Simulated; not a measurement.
A plane-wave DFT run (scalar-relativistic PAW potentials unless the input names others): input and command.

```yaml
crystal:
  lattice:
    - [2.4803478829, 0.0022726374, -0.235789973]
    - [-1.2309439077, 2.1533497288, 0.2357747617]
    - [-0.9670276633, -0.8793773372, 2.9830846826]
  atoms:
    - { symbol: B, position: [0.9920085623, 0.9919092995, -0.0046961382] }
    - { symbol: "N", position: [0.6561404377, 0.3239747005, 0.9915011382] }
basis:
  ecutwfc: 420
kpoints:
  mp_grid: { grid: [12, 12, 12] }
hamiltonian:
  xc: pbe
  dispersion: d3bj
scf:
  occupations: { method: fixed }
  max_iter: 2
output:
  forces: true
  eigenvalues: true
  stress: true
```

```bash
dft run input.yaml --threads 1 --pin off --max-ram 3072MiB --backend cpu --events-out ev --progress --plain --runs-dir out
```

Abridged log:
```
Warning: 4 symmetry operations that the atoms keep within the bar at which the run's group was sought (crystal.symmetry.tolerance 1.0e-5, or twice it) were not taken beside the 2 unitary ones that the detection took (of a slab, those that keep its plane). ...
Basis set: ecut = 420 eV, 291 PW (Γ), exchange–correlation on 36×36×48 points (8 copies of the dense FFT grid, shifted against one another)
Bands: 8, of which v1, the nominal top of the filled ones, is band 4 counted from 1 (3 counted from 0)
Symmetry: 2 space group operations
k-points: 476 of 1728 (time reversal used)
SCF iter   1: F=—  HF=-542.647618 eV  |F-HF|=—  |Δ(HF+E_count)|=         —  Δρ=2.16e-3  dr2=2.93e-4  ethr=1.77e-3  ⟨swp⟩=4.0  Hψ=43457  notcnv=0
SCF iter   2: F=—  HF=-542.648142 eV  |F-HF|=—  |Δ(HF+E_count)|=   5.24e-4  Δρ=1.04e-3  dr2=5.12e-5  ethr=3.66e-6  ⟨swp⟩=2.1  Hψ=22358  notcnv=0
Error: did not converge after 2 iterations: dr2 = 5.12e-5 (threshold 1.00e-7), under the density mixer `msr1`, which `scf.mixing.algorithm: auto` chose by the deck's other keys (type `scf.mixing.algorithm: msr1` to keep it); at k-index 383, counted from 0 in this SCF's own list of k-points, the highest band that the last eigensolve's fill by count filled, 6.173822 eV, and the lowest that it left empty, 10.992201 eV, lay 4.818e0 eV apart, the closest at any k-point: where those lie closer than the levels still move from one iteration to the next, and no symmetry of the run holds them equal, suc ...
```

Q: Find the fault.

A: The fault is too few SCF iterations (scf.max_iter: not typed → 2, the first being the value of the sound run). Setting it back cures it. The run stopped without converging. A reference run on usual settings, whose relaxation ended at this geometry, converged, and the end of its own relaxation has pressure 6.99 GPa, largest force 0.000 eV/Å, gap on the mesh 3.88 eV (its cell was held, or driven to that pressure on purpose).

Time: 3.1 s on 1 thread of AMD EPYC 7R43 64-Core Processor (Zen 3), with other jobs on the host, peak memory 0.38 GiB.